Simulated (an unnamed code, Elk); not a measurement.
## CsI: Kohn–Sham core eigenvalues

```
Cs I
1.0
     4.56670    0.00000    0.00000
     0.00000    4.56670    0.00000
     0.00000    0.00000    4.56670
Cs I
1 1
Direct
  0.00000 0.00000 0.00000
  0.50000 0.50000 0.50000
```

Atoms are numbered in the order listed.

The cell is COD entry 9008790, as deposited and not checked against the literature; nothing was relaxed.

These are results of DFT, PBE, all-electron APW+lo, Dirac cores, scalar-relativistic bands in Elk 11.2.3 with local patches, not measurements.

Sampling and basis: a Γ-centred 5×5×5 k mesh, Fermi–Dirac smearing of 0.0136 eV, R·Kmax = 8 on the mean sphere radius, lmax = 10, no spin polarisation; local orbitals for empty d or f shells were added to the species files; the unnamed code's LAPW agrees with Elk's plain run of this crystal within 0.15 eV in the gap (where the two part, Elk's levels and gaps are left out).

Levels are Kohn–Sham eigenvalues in eV below the valence-band top. Cores are solved by the Dirac equation on point nuclei, without Breit or QED terms; the bands are scalar-relativistic. These are initial-state values: measured binding energies are usually larger (except deep s levels of the heaviest atoms), while splittings and shifts carry over better.

I2 (sphere radius 2.60 bohr, 50.97 e inside): 1s 32953.8, 2s 5083.6, 2p1/2 4769.1, 2p3/2 4470.3, 3s 1020.23, 3p1/2 890.22, 3p3/2 834.00, 3d3/2 605.04, 3d5/2 593.22, 4s 173.08, 4p1/2 127.72, 4p3/2 116.77

(1) List the core levels of Cs1.

(2) What are the spin–orbit splittings of the core shells of I2?

Results:

(1) 1s 35766.0, 2s 5603.0, 2p1/2 5270.6, 2p3/2 4918.3, 3s 1159.87, 3p1/2 1021.06, 3p3/2 953.54, 3d3/2 709.75, 3d5/2 695.42, 4s 213.69, 4p1/2 163.88, 4p3/2 150.11.

(2) 2p 298.8 eV, 3p 56.2 eV, 3d 11.8 eV, 4p 11.0 eV.

Wall times with 2 atoms in the input: unnamed code, 10 s, on one thread of Intel Xeon 6975P-C (Granite Rapids). The hosts were shared, so the times are rough. The unnamed code was a development build.
